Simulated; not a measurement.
## VO2: equation of state with PBEsol

Crystal: VO2.

```
CELL_PARAMETERS angstrom
2.51207 -1.53360 0.00000
2.51207 1.53360 0.00000
-1.55291 0.00000 4.80323
ATOMIC_POSITIONS crystal
V 0.00000 0.00000 0.00000
O 0.26167 0.26167 0.79892
O 0.73833 0.73833 0.20108
```

The cell comes from a database or a generator and needn't be the stable form of this composition.

```json
{
 "Program": "unnamed code",
 "Task": "equation of state",
 "Functional": "PBEsol",
 "Potentials or basis": "all-electron LAPW, scalar-relativistic",
 "Basis error allowed": "0.002 eV/atom",
 "k mesh": "10 × 10 × 6",
 "Occupations": "fermi-dirac, width 0.05 eV",
 "Spin": "collinear spin, ferromagnetic start",
 "Starting moments": "[2.0, 0.0, 0.0] μB"
}
```

The equilibrium volume is 11.45 Å³/atom (rough: see the caveat). The bulk modulus at fixed shape and positions is 207 GPa (rough).

Energy against volume, from the lowest point:
```
volume (Å³/atom)  energy (meV/atom)
          11.596               0.00
          11.843               6.94
          12.090              19.61
          12.336              37.38
          12.583              59.69
          12.830              86.05
          13.077             116.00
```

All runs of the series together: 2.8 min on 4 threads of Intel(R) Xeon(R) Platinum 8488C (Sapphire Rapids), on a shared host.

Caveat: the minimum lies near or beyond the end of the volumes run; the cell was scaled at fixed shape and fractional positions, which overstates the stiffness of a crystal with free parameters, most of all of layers and chains.
